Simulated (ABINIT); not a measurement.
Runs of ABINIT 10.8.3 (patched build) on CaF2 (Fluorite). Symmetry: Fm-3m, No. 225, cubic system. The conventional cell has a = 5.462 Å, b = 5.462 Å, c = 5.462 Å, α = 90.00°, β = 90.00°, γ = 90.00°. Around Ca (site symmetry m-3m) lie 8 F at 2.37 Å. F (site symmetry -43m) is surrounded by 4 Ca at 2.37 Å. 

```tsv
task	level	potentials or basis	cell	k mesh	cutoff (eV)	fine-grid cutoff	mesh quality	gap on the mesh (eV)	pressure (GPa)	V0 of scaled cells (Å³/atom)	B0 (GPa)
band structure	LDA	JTH PAW LDA v2.0	as given	8 × 8 × 8	626	1224.51 eV	not flagged	6.91	(b)	-	-
band structure	PBE	JTH PAW PBE v2.0	as given	8 × 8 × 8	626	1224.51 eV	not flagged	7.29	2.0	-	-
single point	PBE	JTH PAW PBE v2.0	atoms moved at random, drawn with an rms of 0.05 Å	8 × 8 × 8	626	1224.51 eV	not flagged	7.26	2.3	-	-
equation of state	r2SCAN	JTH PAW PBE v2.0	as given	4 × 4 × 4	762	1360.57 eV	coarse	-	-	13.39	91
equation of state	r2SCAN	unnamed-code NC r2SCAN	as given	4 × 4 × 4	1497	-	coarse	-	-	13.38	89
single point	PBE	JTH PAW PBE v2.0	as given	8 × 8 × 8	626	1224.51 eV	not flagged	7.29	2.0	-	-
equation of state	PBE	JTH PAW PBE v2.0	as given	8 × 8 × 8	626	1224.51 eV	not flagged	-	-	13.94	76
equation of state	r2SCAN	unnamed-code PAW PBE default generated set, frozen core	as given	4 × 4 × 4	517	1034.03 eV	coarse	-	-	13.41	90
band structure	PBEsol	JTH PAW PBE v2.0	as given	8 × 8 × 8	626	1224.51 eV	not flagged	(a)	-2.1	-	-
```

Alike in all rows: no spin polarisation; smearing fermi-dirac 0.05 eV.

Question: Estimate the missing entries.

Answer: (a) 7.10; (b) -6.7.

Caveats: some runs use coarse meshes; pressures at fixed basis lie under the slope of the energies (some runs); the PAW data sets were made with another functional, which shifts forces and pressure a little (some runs); the atomic spheres overlap (some runs).

A k mesh can miss the band edges.

Wall time of the runs with 3 atoms in the input: LDA band structure, 61 s on one thread; PBE band structure, 63 s on one thread; PBEsol band structure, 67 s on one thread; PBE single point (2 runs), 19 s to 2.6 min each on one thread; PBE equation of state, 2.1 min on one thread; r2SCAN equation of state (3 runs), 74 s to 7 min each on 4 MPI ranks. They ran on Arm Neoverse V2. Launch command of the longest: `mpirun --bind-to none -np 4 abinit run.abi > log 2>&1`. This isn't a like-for-like benchmark. The hosts were shared with other jobs, which can slow a run.
